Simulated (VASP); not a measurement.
**LaH2 under changes of volume**

One of the cells (15.470 Å³/atom); the others are scaled copies at fixed shape and fractional positions:

```
CELL_PARAMETERS angstrom
0.00000 2.85227 2.85227
2.85227 0.00000 2.85227
2.85227 2.85227 0.00000
ATOMIC_POSITIONS crystal
La 0.00000 0.00000 0.00000
H 0.75000 0.75000 0.75000
H 0.25000 0.25000 0.25000
```

```yaml
Program: VASP 6.6.1
Functional: PBE
Potentials_or_basis: VASP PAW PBE potentials, release 64 (La, H)
Cutoff: 520 eV
k_mesh: 8 × 8 × 8
Occupations: fermi-dirac, width 0.05 eV
Spin: no spin polarisation
```

| volume (Å³/atom) | energy over the lowest point (meV/atom) | pressure (GPa) |
| --- | --- | --- |
| 14.256 | 9.34 | 3.9 |
| 14.560 | 3.27 | 2.4 |
| 14.863 | 0.00 | 0.9 |
| 15.470 | 0.93 | -1.5 |
| 15.773 | ? | ? |
| 16.076 | 10.33 | -3.6 |

**Question.** What does the run at 15.773 Å³/atom give?

**Answer.** Energy over the lowest point 4.67 meV/atom; pressure -2.6 GPa.

Worked out: A Birch-Murnaghan fit of order 3 (a polynomial in V^(-2/3)) to the other rows has its minimum at 15.10 Å³/atom with B0 = V·E''(V) = 62 GPa and B' = 3.7. It gives 4.67 meV/atom at 15.773 Å³/atom, against the run's 4.67, and -dE/dV = -2.5 GPa, against -2.6.

Energies are extrapolated to zero smearing.

Timing: 6 timed runs behind this (PBE equation of state; inputs of 3 atoms) needed 24 to 33 s of wall time each (median 28 s), on one MPI rank of Intel Xeon Platinum 8488C (Sapphire Rapids). Launch command: `mpirun -np 1 vasp_std > vasp.out`. The hosts were shared, so the times are rough.
